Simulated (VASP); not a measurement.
# Find the fault: BAs, excitons by G0W0 and the Bethe-Salpeter equation

BAs, F-43m (no. 216), 2 atoms in the cell. PBE, G0W0 and BSE; PAW potentials As_GW, B_GW (PBE set).

VASP stops with «WAVEDER is missing or contains insufficient number of bands for this calculation, which will result in incorrect transitions and dielectric function. You should redo the groundstate calculation with LOPTICS = .TRUE. If you wish to proceed anyway, you can set IDIOT = 0».

The input:

INCAR.step1:
```
EDIFF = 1E-8
ENCUT = 320
ISMEAR = 0
KPAR = 4
LASPH = True
LCHARG = False
LWAVE = True
PREC = Accurate
SIGMA = 0.02
```

INCAR.step2, as INCAR.step1 but for:
```
- EDIFF = 1E-8
+ ALGO = Exact
+ EDIFF = 1E-7
+ ISTART = 1
+ NBANDS = 64
+ NEDOS = 2000
+ NELM = 1
```

INCAR.step3:
```
ALGO = EVGW0
ENCUT = 320
ENCUTGW = 120
ISMEAR = 0
ISTART = 1
KPAR = 4
LASPH = True
LCHARG = False
LWAVE = True
NBANDS = 64
NBANDSGW = 20
NELMGW = 1
NOMEGA = 96
OMEGAMAX = 20
PREC = Accurate
PRECFOCK = Fast
SIGMA = 0.02
```

INCAR.step4:
```
ALGO = BSE
ANTIRES = 0
CSHIFT = 0.15
ENCUT = 320
ENCUTGW = 120
IBSE = 2
ISMEAR = 0
ISTART = 1
KPAR = 4
LASPH = True
LCHARG = False
LWAVE = False
NBANDS = 64
NBANDSO = 3
NBANDSV = 4
NBSEEIG = 4
NOMEGA = 1000
OMEGAMAX = 25
PREC = Accurate
PRECFOCK = Normal
SIGMA = 0.02
```

KPOINTS:
```
Automatic mesh
0
Gamma
  4 4 4
  0 0 0
```

POSCAR:
```
BAs
1.0
    0.0000000000      2.3885000000      2.3885000000
    2.3885000000      0.0000000000      2.3885000000
    2.3885000000      2.3885000000      0.0000000000
As B
1 1
Direct
    0.7500000000      0.7500000000      0.7500000000
    0.0000000000      0.0000000000      0.0000000000
```

Commands (each step's output is kept before the next begins):
```
cat potpaw_PBE.64/As_GW/POTCAR potpaw_PBE.64/B_GW/POTCAR > POTCAR
cp INCAR.step1 INCAR
mpirun -np 4 vasp_std > vasp.out
cp INCAR.step2 INCAR
mpirun -np 4 vasp_std > vasp.out
cp INCAR.step3 INCAR
mpirun -np 4 vasp_std > vasp.out
cp INCAR.step4 INCAR
mpirun -np 4 vasp_std > vasp.out
```

## Answer

Cause: no orbital derivatives for the transition dipoles. LOPTICS writes the orbitals' derivatives to WAVEDER, and the transition dipoles are built from them.

Changes that mend it:
```
(step 2)
+ LOPTICS = True
```
